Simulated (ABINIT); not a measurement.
A run of ABINIT 10.8.3 (patched build) is set up as follows.

The input run.abi:

```
# Datasets: one volume each
ndtset 7
getwfk -1
scalecart1 3*0.9795861087
scalecart2 3*0.9864848297
scalecart3 3*0.9932883884
scalecart4 3*1.0000000000
scalecart5 3*1.0066227096
scalecart6 3*1.0131594038
scalecart7 3*1.0196128224

# Pseudopotentials
pp_dirpath "./"
pseudos "Ni.GGA_PBE-JTH.xml, H.GGA_PBE-JTH.xml"

# Structure
acell 2.6002738124 2.6002738124 2.6002738124 Angstrom
rprim
     0.0000000000     0.7071067812     0.7071067812
     0.7071067812     0.0000000000     0.7071067812
     0.7071067812     0.7071067812     0.0000000000
ntypat 2
znucl 28 1
natom 2
typat 1 2
xred
     0.0000000000     0.0000000000     0.0000000000
     0.5000000000     0.5000000000     0.5000000000

# Plane-wave basis
ecut 816.341587 eV
pawecutdg 52.0

# k points
kptopt 1
ngkpt 12 12 12
nshiftk 1
shiftk 0.0 0.0 0.0

# Exchange and correlation
ixc 11

# Bands and occupations
nband 14
occopt 3
tsmear 0.00183747

# Spin
nsppol 2
spinat
     0.0000000000     0.0000000000     1.0000000000
     0.0000000000     0.0000000000     0.0000000000

# SCF cycle
nstep 100
tolvrs 1.0e-9

# Output
iomode 3
prtwf 1
prtden 0
prteig 0
prtebands 0
enunit 2
```

Potentials or basis: JTH PAW PBE v2.0.

Launch:

```sh
$ abinit run.abi > log 2>&1
```

Question: Predict the equilibrium volume.

Answer: 6.48 Å³/atom.

Question: Estimate the pressure derivative of the bulk modulus.

Answer: 4.4 (rough: it moves with the points fitted).

Energy against volume, from the lowest point:
```tsv
volume (Å³/atom)	energy (meV/atom)
5.843	45.38
5.967	28.19
6.092	15.56
6.216	7.00
6.340	1.65
6.465	0.00
6.589	1.00
```

Caveat: the cutoff is too short for stress, so the log's stress isn't used; pressures at fixed basis lie under the slope of the energies.

Timing: the PBE equation of state behind this (2 atoms in its input) took 5.7 min (wall time) on one thread of Arm Neoverse V1. The host was shared with other jobs.
